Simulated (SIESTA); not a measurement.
Crystal: TiSe.

```
Se Ti
1.0
     3.55900    0.00000    0.00000
    -1.77950    3.08218    0.00000
     0.00000    0.00000    6.22000
Se Ti
2 2
Cartesian
  1.7795 1.0274 4.6650
  0.0000 2.0548 1.5550
  0.0000 0.0000 3.1100
  0.0000 0.0000 0.0000
```

```yaml
Program: SIESTA 5.4.2
Task: single point
Functional: PBE
Potentials_or_basis: PseudoDojo 0.4 standard (PBE files)
Basis: DZP (energy shift 0.003 Ry; two zetas on semicore shells)
Grid_cutoff: 800 Ry
Energy_shift: 0.003 Ry
k_mesh: 9 × 9 × 5
Occupations: fermi-dirac, width 0.05 eV
Spin: no spin polarisation
```

On this cell: pressure 7.4 GPa; largest force under 0.003 eV/Å; band gap on the k mesh none (metal or under the smearing width).

The same run follows on a disturbed copy (atoms moved at random, drawn with an rms of 0.05 Å):

```
Se Ti
1.0
     3.55900    0.00000    0.00000
    -1.77950    3.08218    0.00000
     0.00000    0.00000    6.22000
Se Ti
2 2
Cartesian
  1.7339 1.0438 4.6463
  0.0132 2.0339 1.5431
  0.0049 -0.0145 3.1325
  -0.0560 0.0188 -0.0079
```

Question: What does the disturbed cell give?

Answer: The energy (extrapolated to zero smearing) moves by +8.5 meV/atom; pressure 7.6 GPa; largest force 0.536 eV/Å; band gap on the k mesh none (metal or under the smearing width).

Forces on the atoms (eV/Å):
```
Se   0.252 -0.172  0.258
Se  -0.358  0.216  0.143
Ti  -0.278  0.162 -0.429
Ti   0.383 -0.204  0.027
```

Stress tensor (GPa, compression positive):
```
 3.44  1.20  0.10
 1.20  4.97 -0.07
 0.10 -0.07 14.52
```

Caveats: the basis of atomic orbitals isn't converged, which shifts pressures, moduli and gaps.

Timing: of two timed runs behind this (PBE single point; inputs of 4 atoms), the shorter took 1.8 min of wall time and the longer 2 min, on one thread of Arm Neoverse V1. Launch command of the longer: `siesta TiSe.fdf > TiSe.out 2>&1`. The hosts were shared with other jobs.
